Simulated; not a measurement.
Runs of the program on LuC2. Symmetry: I4/mmm, No. 139, tetragonal system. The conventional cell has a = 3.566 Å, b = 3.566 Å, c = 6.058 Å, α = 90.00°, β = 90.00°, γ = 90.00°. Around Lu (site symmetry 4/mmm) lie 10 C at 2.38 to 2.60 Å. C (site symmetry 4mm) is surrounded by 1 C at 1.31 Å. The cell comes from a database or a generator and needn't be the stable form of this composition.

| task | level | cutoff (eV) | basis error allowed | pressure (GPa) | largest force (eV/Å) |
| --- | --- | --- | --- | --- | --- |
| single point | PBEsol | 621 | 0.001 eV/atom | -5.1 | - |
| band structure | r2SCAN | 565 | 0.002 eV/atom | (a) | 0.49 |
| band structure | PBEsol | 566 | 0.002 eV/atom | -5.1 | - |
| band structure | LDA | 570 | 0.002 eV/atom | -9.5 | 0.43 |

Alike in all rows: potentials or basis all-electron LAPW, scalar-relativistic; no spin polarisation; cell as given; k mesh 10 × 10 × 10; smearing fermi-dirac 0.05 eV.

Task: Fill in the values left out.

Result: (a) -2.4.

Not every run made on this cell is shown here.

Cost: 4 timed runs behind this (inputs of 3 atoms) needed 41 to 58 s of wall time each, on 2 threads of Arm Neoverse V2 or Intel Xeon Platinum 8375C (Ice Lake). For example: PBEsol band structure, 41 s; r2SCAN band structure, 58 s. Each time covers all that its run computed. The hosts were shared, and the program was a development build.
